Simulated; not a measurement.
Runs of the program on AlGaP2. The structure is tetragonal, space group P-4m2 (No. 115). Conventional cell: a = 3.865 Å, b = 3.865 Å, c = 5.456 Å, α = 90.00°, β = 90.00°, γ = 90.00°. Ga (site symmetry -4m2) has 4 P at 2.37 Å as nearest neighbours. P (site symmetry 2mm) has 2 Al at 2.36 Å and 2 Ga at 2.37 Å as nearest neighbours. Al (site symmetry -4m2) has 4 P at 2.36 Å as nearest neighbours. The cell comes from a database or a generator and needn't be the stable form of this composition.

```tsv
task	level	spin	k mesh	smearing	gap on the mesh (eV)	pressure (GPa)	largest force (eV/Å)
Born charges and dielectric tensor	PBEsol	off	7 × 7 × 5	fixed	(b)	-	-
single point	PBE	off	7 × 7 × 5	gaussian 0.02 eV	1.63	2.1	0.05
single point	LDA	off	7 × 7 × 5	gaussian 0.1 eV	1.49	-2.3	(a)
single point	BLYP+D4	SOC, no magnetisation	5 × 5 × 4	tetrahedron	1.83	-0.9	(c)
```

Alike in all rows: potentials or basis built-in PAW; cell as given; cutoff (eV) 420.

Question: Fill in the values left out.

Answer: (a) 0.08; (b) 1.50; (c) 0.19.

Caveats: odd divisions of the mesh miss points on the zone boundary, where band edges often lie, so the gap on the mesh can be too wide; the PAW data sets come from PBE, with cores solved anew for the run's functional, which leaves a small shift of forces and pressure (some runs); with tetrahedron occupations forces and stress needn't match the slope of the energy (some runs).

A k mesh can miss the band edges, and rows without SOC leave out spin-orbit coupling on Ga.

Timing: 4 timed runs behind this (inputs of 4 atoms) took 1.3 to 30 s of wall time each, on 2 threads of Intel Xeon 6975P-C (Granite Rapids). For example: PBE single point, 1.3 s; LDA single point, 1.6 s; BLYP+D4 single point with spin-orbit coupling, 3.8 s. Each time covers all that its run computed. The hosts were shared, and the program was a development build.
